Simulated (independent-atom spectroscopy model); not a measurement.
# SbI3Cl8: what X-rays and electrons would show

Aim: from the formula and density of SbI3Cl8, work out its thin-foil X-ray spectrum, its fluorescence spectrum, its attenuation of X-rays and its X-ray refractive index.

Method: independent atoms, textbook formulas over atomic cross sections; no chemical shifts or fine structure; level and line energies, yields and scattering factors come from tables; computed with independent-atom spectroscopy model, version 2.

## 1. Composition and density

| Property | Result |
| --- | --- |
| formula | SbI3Cl8 |
| density | 3.477 g/cm³ (from a deposited cell) |
| molar mass | 786.07 g/mol |
| atoms per volume | 32.0 per nm³ |

| element | atoms (%) | mass (%) |
| --- | --- | --- |
| Sb | 8.3 | 15.5 |
| I | 25.0 | 48.4 |
| Cl | 66.7 | 36.1 |

## 2. EDX spectrum in the electron microscope

Model: thin-foil X-ray emission: photons = atoms x relativistic binary-encounter-Bethe cross section (averaged denominator) with Coster-Kronig feeding x tabulated yield and branching; no absorption or detector response; main K, L (from Ca) and M (from Gd) lines over 0.5 percent, close pairs merged.

Input values:

```json
{
  "elements": ["Sb", "I", "Cl"],
  "counts": [1, 3, 8],
  "density": 3.477,
  "beam_energy": 80.0,
  "range_end": 20
}
```

Units: density in g/cm³, beam_energy in keV, range_end in keV.

Values from the result record (blanks as "-"):

```text
{
  "status": "converged",
  "line_element": ["Cl", "Cl", "Sb", "I", "Sb", "Sb", "Sb", "I", "Sb", "I", "I", "Sb", "I", "I", "I"],
  "line_name": ["Ka1+2", "Kb1+3", "Ll", "Ll", "La1+2", "Lb1", "Lb3+4", "La1+2", "Lb2+15", "Lb1", "Lb3+4", "Lg1", "Lb2+15", "Lg1", "Lg2+3"],
  "line_energy [keV]": [2.6219, 2.8156, 3.1885, 3.485, 3.6037, 3.8435, 3.915, 3.9365, 4.1008, 4.2208, 4.2918, 4.349, 4.5075, 4.8025, 5.0654],
  "line_intensity [% of strongest]": [100.0, 8.0719, 0.50048, 1.2895, 13.316, 5.7889, 2.2055, 34.022, 1.6804, 15.204, 6.2105, 0.74462, 4.7637, 2.1719, 1.3361]
}
```

Spectrum (EDX), without widths or background.

```
 Cl Kα1+2 2.622       100 ################################
 Cl Kβ1+3 2.816      8.07 ###
    Sb Lℓ 3.188     0.500 
     I Lℓ 3.485      1.29 
 Sb Lα1+2 3.604      13.3 ####
   Sb Lβ1 3.844      5.79 ##
 Sb Lβ3+4 3.915      2.21 #
  I Lα1+2 3.936      34.0 ###########
Sb Lβ2+15 4.101      1.68 #
    I Lβ1 4.221      15.2 #####
  I Lβ3+4 4.292      6.21 ##
   Sb Lγ1 4.349     0.745 
 I Lβ2+15 4.508      4.76 ##
    I Lγ1 4.803      2.17 #
  I Lγ2+3 5.065      1.34
```
(% of the strongest)

## 3. XRF spectrum

Model: primary fluorescence of a thick sample under monochromatic X-rays (Sherman equation, cascade cross sections of xraylib); no secondary enhancement or detector response; lines over 1 keV and 0.3 percent, close pairs merged; depth is the 1/e depth of the way in and out.

Input values:

```json
{
  "elements": ["Sb", "I", "Cl"],
  "counts": [1, 3, 8],
  "density": 3.477,
  "photon_energy": 59.54,
  "incidence_angle": 45,
  "take_off_angle": 45
}
```

Units: density in g/cm³, photon_energy in keV, incidence_angle in degrees, take_off_angle in degrees.

Values from the result record (blanks as "-"):

```text
{
  "status": "converged",
  "line_element": ["Sb", "Sb", "I", "I", "Sb", "Sb", "I", "I"],
  "line_name": ["Ka2", "Ka1", "Ka2", "Ka1", "Kb1+3", "Kb2", "Kb1+3", "Kb2"],
  "line_energy [keV]": [26.111, 26.359, 28.317, 28.612, 29.71, 30.393, 32.276, 33.047],
  "line_intensity [% of strongest]": [13.287, 25.186, 53.012, 100.0, 8.6623, 1.7322, 23.8, 4.9947],
  "line_depth [um]": [145.24, 147.63, 166.23, 168.97, 179.01, 185.15, 139.52, 145.21]
}
```

Spectrum (XRF), without widths or background.

```
  Sb Kα2 26.11      13.3 ####
  Sb Kα1 26.36      25.2 ########
   I Kα2 28.32      53.0 #################
   I Kα1 28.61       100 ################################
Sb Kβ1+3 29.71      8.66 ###
  Sb Kβ2 30.39      1.73 #
 I Kβ1+3 32.28      23.8 ########
   I Kβ2 33.05      4.99 ##
```
(% of the strongest)

## 4. Mass attenuation

Model: mass attenuation by the mixture rule over the Elam, Ravel and Sieber tables (photoabsorption, coherent and incoherent scattering); narrow-beam half-value layer.

Input values:

```json
{
  "elements": ["Sb", "I", "Cl"],
  "counts": [1, 3, 8],
  "density": 3.477,
  "photon_energy": [13.2, 15, 17.48, 30, 40, 60.4, 80, 100, 171.0, 356]
}
```

Units: density in g/cm³, photon_energy in keV.

Values from the result record (blanks as "-"):

```text
{
  "status": "converged",
  "mass_attenuation [cm^2/g]": [57.539, 40.755, 26.847, 6.2035, 14.242, 4.8072, 2.2891, 1.2867, 0.37168, 0.12378],
  "half_value_layer [mm]": [0.034647, 0.048914, 0.074256, 0.32135, 0.13998, 0.41469, 0.87086, 1.5493, 5.3635, 16.106],
  "photo_share [%]": [97.188, 96.514, 95.503, 89.648, 96.75, 93.715, 89.815, 84.876, 63.2, 24.369],
  "coherent_share [%]": [2.6625, 3.2612, 4.1335, 8.5085, 2.4077, 3.7194, 4.8403, 5.8199, 7.6848, 5.7885],
  "incoherent_share [%]": [0.14977, 0.22457, 0.36344, 1.8437, 0.84207, 2.5656, 5.3443, 9.3036, 29.115, 69.842]
}
```

With the share that passes 1 mm:

| energy (keV) | μ/ρ (cm²/g) | μ (1/cm) | half-value layer (mm) | through 1 mm |
| --- | --- | --- | --- | --- |
| 13.20 | 57.5 | 200 | 0.0346 | 2.0e-09 |
| 15.00 | 40.8 | 142 | 0.0489 | 7.0e-07 |
| 17.48 | 26.8 | 93.3 | 0.0743 | 8.8e-05 |
| 30.00 | 6.20 | 21.6 | 0.321 | 0.12 |
| 40.00 | 14.2 | 49.5 | 0.140 | 0.0071 |
| 60.40 | 4.81 | 16.7 | 0.415 | 0.19 |
| 80.00 | 2.29 | 7.96 | 0.871 | 0.45 |
| 100.0 | 1.29 | 4.47 | 1.55 | 0.64 |
| 171.0 | 0.372 | 1.29 | 5.36 | 0.88 |
| 356.0 | 0.124 | 0.430 | 16.1 | 0.96 |

## 5. δ and β against photon energy

Model: refractive index n = 1 - delta + i beta from Henke atomic scattering factors, independent atoms (rough under about 100 eV); 1/e length of the intensity, critical angle sqrt(2 delta) where beta is under 0.3 delta.

Input values:

```json
{
  "elements": ["Sb", "I", "Cl"],
  "counts": [1, 3, 8],
  "density": 3.477,
  "photon_energy": [91.84, 963.0, 1253.6, 1486.7, 10000.0, 12398.4, 22162.9]
}
```

Units: density in g/cm³, photon_energy in eV.

Values from the result record (blanks as "-"):

```text
{
  "status": "converged",
  "delta": [0.018434, 0.00054596, 0.00035596, 0.00025986, 6.4076e-06, 4.1563e-06, 1.283e-06],
  "beta": [0.027893, 0.00026069, 0.00011438, 6.5111e-05, 4.0535e-07, 1.8107e-07, 2.0093e-08],
  "attenuation_length [um]": [0.038515, 0.39301, 0.6881, 1.0192, 24.34, 43.95, 221.56],
  "critical_angle [deg]": ["-", "-", "-", 1.3062, 0.20511, 0.16519, 0.091782],
  "electron_density [1/A^3]": 0.92154
}
```

As a table, with the wavelength and the ratio β/δ:

```
energy (eV)   λ (nm)         δ         β    β/δ  1/e length (μm)
     91.840    13.50    0.0184    0.0279    1.5           0.0385
     963.00    1.287  5.46e-04  2.61e-04   0.48            0.393
     1253.6   0.9890  3.56e-04  1.14e-04   0.32            0.688
     1486.7   0.8340  2.60e-04  6.51e-05   0.25             1.02
      10000   0.1240  6.41e-06  4.05e-07  0.063             24.3
      12398   0.1000  4.16e-06  1.81e-07  0.044             43.9
      22163  0.05594  1.28e-06  2.01e-08  0.016              222
```

## 6. What came out

| quantity | value |
| --- | --- |
| strongest thin-foil line | Cl Kα1+2, 2.622 keV |
| strongest fluorescence line | I Kα1, 28.61 keV |
| depth of that line | 169 μm |
| half-value layer at 13.20 and 356.0 keV | 0.0346 and 16.1 mm |
| δ, β at 22163 eV | 1.28e-06, 2.01e-08 |
| 1/e length at 22163 eV | 222 μm |
| critical angle there | 0.0918° |

In the thin-foil spectrum the strongest is Cl Kα1+2 at 2.622 keV; Cl gives 55 % of the summed signal with 67 % of the atoms. Sb Lβ1 and I Lα1+2 lie only 93 eV apart and may overlap, as may others. The strongest feature of the fluorescence is I Kα1 at 28.61 keV. With 25 % of the atoms, I carries 79 % of the listed signal. Cl shows nothing within the model's range and threshold. Compton scattering overtakes photoabsorption between 171.0 and 356.0 keV. μ/ρ rises across an edge between 30 and 40 keV. The 1/e length at 22163 eV is 5800 times that at 91.84 eV. These are estimates from free-atom data; close to edges a real sample differs.
